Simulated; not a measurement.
Property card for In3Ga

Theory: DFT r2SCAN, scalar-relativistic, plane waves, PAW.

Plane waves to 500 eV, a k mesh through Γ of 10×10×10 on the computed 4-atom cell and Gaussian smearing (0.10 eV); no spin polarisation.

The structure is relaxed at this level of theory with its symmetry kept. Whether it is the stable form of this composition wasn't checked.

```
CELL_PARAMETERS angstrom
0.00000 3.66564 3.66564
3.66564 0.00000 3.66564
3.66564 3.66564 0.00000
ATOMIC_POSITIONS crystal
In 0.25000 0.25000 0.25000
In 0.75000 0.75000 0.75000
In 0.50000 0.50000 0.50000
Ga 0.00000 0.00000 0.00000
```

(1) Formation energy from the elements' standard states (uncorrected)?

(2) Density of states at the Fermi level?

(3) Löwdin character within 0.5 eV of the Fermi level?

(4) Bulk modulus?

(5) Its pressure derivative?

(6) Bader charges (e)?

Answers

(1) +0.088 eV/atom.

(2) 1.86 states/eV per cell.

(3) In 5p 48 %, Ga 4p 22 %, In 5s 21 %.

(4) 41 GPa.

(5) 5.7.

(6) In (2 in the cell) 0.05, In (1 in the cell) 0.01, Ga (1 in the cell) -0.12.

Cost: 6 runs of about 2.9 core-minutes in all, on Arm Neoverse V2 (shared hosts).